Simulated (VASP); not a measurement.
Crystal: SiC (Moissanite 3C).

```
Si C
1.0
     0.00000    2.17900    2.17900
     2.17900    0.00000    2.17900
     2.17900    2.17900    0.00000
Si C
1 1
Direct
  0.00000 0.00000 0.00000
  0.75000 0.75000 0.75000
```

| Quantity | Value |
| --- | --- |
| Program | VASP 6.6.1 |
| Task | relaxation of cell and atoms |
| Functional | RPBE |
| Potentials or basis | VASP PAW PBE potentials, release 64 (Si, C) |
| Cutoff | 600 eV |
| k mesh | 10 × 10 × 10 |
| Occupations | fermi-dirac, width 0.05 eV |
| Spin | no spin polarisation |

At the start: pressure 5.9 GPa; volume 10.35 Å³/atom.

Problem. How do energy, volume and symmetry change on relaxing?

Solution. Over 3 steps the energy falls by 5.1 meV/atom and the volume is 10.63 Å³/atom (+2.7 %); space group F-43m (No. 216, to 0.05 Å).

The path:
```tsv
step	energy change (eV)	largest force (eV/Å)	pressure (GPa)	volume (Å³)
1	0.0000	0.0000	5.87	20.69
2	-0.0001	0.0000	-5.31	21.85
3	-0.0101	0.0000	0.00	21.26
```

Final structure:
```
CELL_PARAMETERS angstrom
0.00000 2.19878 2.19878
2.19878 0.00000 2.19878
2.19878 2.19878 0.00000
ATOMIC_POSITIONS crystal
Si 0.00000 0.00000 0.00000
C 0.75000 0.75000 0.75000
```

Caveat: the PAW data sets were made with another functional, which shifts forces and pressure a little.

The RPBE cell relaxation behind this (2 atoms in its input) needed 11 s of wall time on one MPI rank of Intel Xeon 6975P-C (Granite Rapids). The command was `mpirun -np 1 vasp_std > vasp.out`. The host was shared with other jobs, which can slow a run.
